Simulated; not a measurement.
LiNbO₂ (P6_3/mmc) from a database structure at its r2SCAN geometry, run at 4 levels of theory. (Simulation; no magnetic order is allowed.)

The PBE+SOC input:
```yaml
crystal:
  lattice:
    - [2.9032350221, 0.0, 0.0]
    - [-1.4516175111, 2.5142752823, 0.0]
    - [0.0, 0.0, 10.4352469409]
  atoms:
    - { symbol: Li, position: [0.0, 0.0, 0.0] }
    - { symbol: Li, position: [0.0, 0.0, 0.5] }
    - { symbol: Nb, position: [0.3333333333, 0.6666666667, 0.75] }
    - { symbol: Nb, position: [0.6666666667, 0.3333333333, 0.25] }
    - { symbol: O, position: [0.3333333333, 0.6666666667, 0.1231797363] }
    - { symbol: O, position: [0.3333333333, 0.6666666667, 0.3768202637] }
    - { symbol: O, position: [0.6666666667, 0.3333333333, 0.6231797363] }
    - { symbol: O, position: [0.6666666667, 0.3333333333, 0.8768202637] }
kpoints:
  mp_grid: { grid: [12, 12, 4] }
  band_path:
    path:
      - [0.0, 0.0, 0.0]
      - [0.5, 0.0, 0.0]
      - [0.3333333333, 0.3333333333, 0.0]
      - [0.0, 0.0, 0.5]
      - [0.5, 0.0, 0.5]
      - [0.3333333333, 0.3333333333, 0.5]
    npoints: 1
hamiltonian:
  xc: pbe
scf:
  occupations: { method: fixed }
  n_extra_bands: 12
magnetization:
  noncollinear: true
  spin_orbit: true
output:
  forces: true
  stress: true
  eigenvalues: true
```

Main results, then, where recorded, the levels near the gap in eV from the Fermi energy (columns number the bands from 0), one row a point of the path (Γ, M, K, A, L, H):
```
Crystal: 8 atoms, lattice volume = 76.172 Å³
Symmetry: 24 space group operations + 24 with time reversal
Magnetic group: BNS 194.264 (UNI 1494)
```
```
Basis set: ecut = 420 eV, 1463 PW (Γ)
k-points: 57 of 576
SCF 1 converged in 8 iterations: F = -11794.918224 eV  dr2 = 3.53e-8
Free energy (F): -11794.918224 eV
Fermi energy:    13.552731 eV
--- Forces (eV/Å), atoms counted from 1 ---
  atom   1  Li      0.00000      0.00000      0.00000
  atom   2  Li      0.00000      0.00000      0.00000
  atom   3  Nb      0.00000      0.00000      0.00000
  atom   4  Nb      0.00000      0.00000      0.00000
  atom   5  O       0.00000      0.00000    -0.13371
  atom   6  O       0.00000      0.00000      0.13371
  atom   7  O       0.00000      0.00000    -0.13371
  atom   8  O       0.00000      0.00000      0.13371
--- Stress (GPa, compression-positive) ---
        3.982389       0.000000       0.000000
        0.000000       3.982389       0.000000
        0.000000       0.000000       3.855535
  P = ⅓ Tr σ = 3.9401 GPa (39.401 kbar)
```
```tsv
band_50	band_51	band_52	band_53	band_54	band_55	band_56	band_57	band_58	band_59	band_60	band_61
-3.649	-3.649	-0.431	-0.431	0.000	0.000	1.606	1.606	1.690	1.690	1.715	1.715
-4.071	-4.071	-1.247	-1.247	-0.965	-0.965	2.663	2.663	3.430	3.430	3.507	3.507
-4.447	-4.447	-0.617	-0.617	-0.543	-0.543	2.132	2.132	2.135	2.135	3.931	3.931
-4.353	-4.353	-0.171	-0.171	-0.171	-0.171	1.648	1.648	1.648	1.648	1.757	1.757
-4.215	-4.215	-1.112	-1.112	-1.112	-1.112	2.986	2.986	2.986	2.986	3.558	3.558
-4.787	-4.787	-0.613	-0.613	-0.548	-0.548	2.137	2.137	2.141	2.141	3.921	3.921
```

PBE+SOC gives a direct gap of 1.61 eV at Γ.

**Question.** In the first input these blocks are replaced (the band path and keys that only write files left aside):
```yaml
hamiltonian:
  xc: r2scan
scf:
  occupations: { method: fixed }
  n_extra_bands: 6
```
(magnetization left out)
What comes out?

**Answer.**
```
Basis set: ecut = 500 eV, 1911 PW (Γ)
k-points: 57 of 576
SCF 1 converged in 8 iterations: F = -11822.319925 eV  dr2 = 1.92e-9
Free energy (F): -11822.319925 eV
Fermi energy:    13.372983 eV
--- Forces (eV/Å), atoms counted from 1 ---
  atom   1  Li      0.00000      0.00000      0.00000
  atom   2  Li      0.00000      0.00000      0.00000
  atom   3  Nb      0.00000      0.00000      0.00000
  atom   4  Nb      0.00000      0.00000      0.00000
  atom   5  O       0.00000      0.00000    -0.00023
  atom   6  O       0.00000      0.00000      0.00023
  atom   7  O       0.00000      0.00000    -0.00023
  atom   8  O       0.00000      0.00000      0.00023
--- Stress (GPa, compression-positive) ---
        0.005894       0.000000       0.000000
        0.000000       0.005894       0.000000
        0.000000       0.000000       0.009973
  P = ⅓ Tr σ = 0.0073 GPa (0.073 kbar)
```
```tsv
band_25	band_26	band_27	band_28	band_29	band_30
-3.840	-0.441	0.000	1.844	1.844	1.930
-4.263	-1.251	-0.974	3.090	3.702	3.724
-4.655	-0.621	-0.587	2.292	2.292	4.345
-4.559	-0.180	-0.180	1.887	1.887	1.887
-4.409	-1.118	-1.118	3.403	3.403	3.750
-4.989	-0.605	-0.605	2.296	2.296	4.333
```
r2SCAN gives a direct gap of 1.84 eV at Γ. The mean stress is close to zero (0.01 GPa).

**Question.** In the first input these blocks are replaced (the band path and keys that only write files left aside):
```yaml
kpoints:
  mp_grid: { grid: [6, 6, 2] }
hamiltonian:
  xc: hse06
scf:
  occupations: { method: fixed }
  n_extra_bands: 6
```
(magnetization left out)
What comes out?

**Answer.**
```
Basis set: ecut = 420 eV, 1463 PW (Γ)
k-points: 14 of 72
SCF 1 stopped early in 4 iterations: F = -11792.915916 eV  dr2 = 1.09e-4
Exchange kernel: α = 0.2500, screened, ω = 0.2079 Å⁻¹, Wigner–Seitz truncation, v(0) = 1040.9507 eV·Å³, q-mesh 6×6×2
SCF 2 stopped early in 7 iterations: F = -11796.595599 eV  dr2 = 1.70e-6
hybrid outer 1: dexx = +3.062e-2 eV, tail = 4.05e-5 eV
SCF 3 converged in 5 iterations: F = -11796.595338 eV  dr2 = 1.57e-9
hybrid outer 2: dexx = +1.566e-6 eV, tail = 1.23e-8 eV, Δε = 1.74e-3 eV, ΔF = 1.29e-2 eV/Å
SCF 4 converged in 2 iterations: F = -11796.595339 eV  dr2 = 8.33e-10
hybrid outer 3: dexx = +9.109e-10 eV, tail = 1.97e-9 eV, Δε = 9.15e-5 eV, ΔF = 9.66e-5 eV/Å
Free energy (F): -11796.595339 eV
Fermi energy:    13.054423 eV
--- Forces (eV/Å), atoms counted from 1 ---
  atom   1  Li      0.00000      0.00000      0.00000
  atom   2  Li      0.00000      0.00000      0.00000
  atom   3  Nb      0.00000      0.00000      0.00000
  atom   4  Nb      0.00000      0.00000      0.00000
  atom   5  O       0.00000      0.00000      0.35928
  atom   6  O       0.00000      0.00000    -0.35928
  atom   7  O       0.00000      0.00000      0.35928
  atom   8  O       0.00000      0.00000    -0.35928
--- Stress (GPa, compression-positive) ---
       -3.585730       0.000000       0.000000
        0.000000      -3.585730       0.000000
        0.000000       0.000000      -3.573173
  P = ⅓ Tr σ = -3.5815 GPa (-35.815 kbar)
```
```tsv
band_25	band_26	band_27	band_28	band_29	band_30
-4.321	-0.452	0.000	2.408	2.408	2.503
-4.744	-1.406	-1.100	3.764	4.417	4.441
-5.179	-0.630	-0.591	2.799	2.799	5.053
-5.009	-0.187	-0.187	2.455	2.455	2.455
-4.897	-1.256	-1.256	4.093	4.093	4.469
-5.541	-0.611	-0.611	2.803	2.803	5.037
```
With HSE06 the gap is 2.41 eV and direct, at Γ. With the atoms held, the mean pressure is -3.6 GPa (compression positive). (The program warns that its thresholds are loose for a hybrid's stress.)

PBE0. Against the first input these blocks differ (the band path and keys that only write files left aside):
```yaml
kpoints:
  mp_grid: { grid: [6, 6, 2] }
hamiltonian:
  xc: pbe0
scf:
  occupations: { method: fixed }
  n_extra_bands: 6
```
(magnetization left out)

```
Basis set: ecut = 420 eV, 1463 PW (Γ)
k-points: 14 of 72
SCF 1 stopped early in 4 iterations: F = -11792.914187 eV  dr2 = 1.10e-4
SCF 2 stopped early in 7 iterations: F = -11796.327360 eV  dr2 = 4.00e-6
hybrid outer 1: dexx = +4.084e-2 eV, tail = 6.16e-5 eV
SCF 3 converged in 6 iterations: F = -11796.327223 eV  dr2 = 3.61e-9
hybrid outer 2: dexx = +6.550e-6 eV, tail = 2.52e-8 eV, Δε = 3.86e-3 eV, ΔF = 1.23e-2 eV/Å
Free energy (F): -11796.327223 eV
Fermi energy:    12.716265 eV
--- Forces (eV/Å), atoms counted from 1 ---
  atom   1  Li      0.00000      0.00000      0.00000
  atom   2  Li      0.00000      0.00000      0.00000
  atom   3  Nb      0.00000      0.00000      0.00000
  atom   4  Nb      0.00000      0.00000      0.00000
  atom   5  O       0.00000      0.00000      0.34599
  atom   6  O       0.00000      0.00000    -0.34599
  atom   7  O       0.00000      0.00000      0.34599
  atom   8  O       0.00000      0.00000    -0.34599
--- Stress (GPa, compression-positive) ---
       -3.412551       0.000000       0.000000
        0.000000      -3.412551       0.000000
        0.000000       0.000000      -3.444534
  P = ⅓ Tr σ = -3.4232 GPa (-34.232 kbar)
```
```tsv
band_25	band_26	band_27	band_28	band_29	band_30
-4.375	-0.467	0.000	3.107	3.107	3.207
-4.798	-1.456	-1.144	4.482	5.140	5.164
-5.236	-0.648	-0.608	3.480	3.480	5.775
-5.058	-0.193	-0.193	3.157	3.157	3.157
-4.954	-1.303	-1.303	4.813	4.813	5.193
-5.602	-0.628	-0.628	3.485	3.485	5.758
```

The PBE0 gap is direct at Γ: 3.11 eV. With the atoms held, the mean pressure is -3.4 GPa (compression positive). (The program warns that its thresholds are loose for a hybrid's stress.)

The hybrids run on coarser meshes, which limits their stresses and small splittings of levels.

Totals of different functionals, or with and without spin-orbit coupling, can't be compared.

Only the levels marked +SOC include spin-orbit coupling.

Timing: 7 timed runs behind this (inputs of 8 atoms) took 4 to 39 s of wall time each (median 16 s), on 4 threads of Arm Neoverse V2. Among them: PBE band structure, 4 s; r2SCAN single point, 5.8 s; PBE relaxation, 9.7 s; r2SCAN relaxation, 16 s; PBE0 single point, 37 s; HSE06 single point, 39 s. Launch command: `dft run input.yaml --threads 4 --pin off --max-ram 6451MiB --backend cpu --events-out ev --progress --plain --runs-dir out`. The times give a sense of scale, and aren't a controlled comparison. The hosts were shared, and the program was a development build.
